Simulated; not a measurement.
A crystal relaxed with r2SCAN+rVV10 in a plane-wave code has space group C2/m (No. 12) and a = 19.223 Å, b = 4.328 Å, c = 5.990 Å, β = 93.5°.

| atom | site | x | y | z |
| --- | --- | --- | --- | --- |
| Xx | 4i | 0.2651 | 0.5000 | 0.7395 |
| Bi | 4i | 0.0752 | 0.5000 | 0.2742 |
| Bi | 4i | 0.3990 | 0.5000 | 0.1880 |
| O | 4i | 0.4086 | 0.5000 | 0.8287 |
| O | 4i | 0.2944 | 0.5000 | 0.1499 |
| O | 4i | 0.1732 | 0.5000 | 0.4236 |
| O | 4i | 0.4057 | 0.0000 | 0.0740 |

The r2SCAN gap is indirect, 3.11 eV (Γ to D₂–A (0.40 of the way from D₂)), below the direct gap of 3.20 eV at D₂–A (0.36 of the way from D₂). The HSE06 gap is indirect, 3.73 eV (M₂ to D₂–A (0.40 of the way from D₂)), below the direct gap of 3.83 eV at D₂–A (0.36 of the way from D₂). Meshes: r2SCAN 6×6×4, HSE06 4×4×4. r2SCAN's ε∞ is 4.2, 5.2 and 4.5 along x, y and z.

Task: Which element is Xx?
A. Be
B. Sr
C. Mg
D. Ca

Result: B. Xx is Sr: SrBi2O4 (C2/m) from a database of computed structures. Around Sr lie 7 O at 2.49–2.78 Å; around Bi lie 4 O at 2.04–2.28 Å; around Bi lie 4 O at 2.01–2.28 Å; around O lie 3 Bi at 2.17–2.28 Å and 1 Sr at 2.78 Å; around O lie 1 Bi at 2.01 Å and 3 Sr at 2.49–2.55 Å; around O lie 1 Bi at 2.04 Å and 3 Sr at 2.51–2.68 Å; around O lie 3 Bi at 2.14–2.28 Å.

No spin polarisation and no zero-point or thermal motion.

Spin-orbit coupling is left out; in compounds of Pb, Bi, Tl or Hg it can lower a gap by up to about 1 eV, split its edges or invert the bands.

Where an edge lies off the special points, it is a point of the mesh or the k point where a search put PBE's edge or least direct gap, reused for the other functionals, whose own edges may lie a little apart.

The meshes of the hybrids are coarse, so their gaps aren't converged to the digits shown.

For a response run the program warns that the ground state's bands aren't all converged, so ε∞ carries an extra error.

Cost: 7 timed runs behind this (inputs of 14 atoms) took 39 s to 7 min of wall time each (median 2.9 min), on one NVIDIA H100 GPU, with 2 threads of AMD EPYC 7R13 (Zen 3). For example: r2SCAN single point, 39 s; PBE band structure, 55 s; r2SCAN+rVV10 relaxation, 2.9 min; HSE06 single point, 4.8 min. This isn't a like-for-like benchmark. The hosts were shared, and the program was a development build.
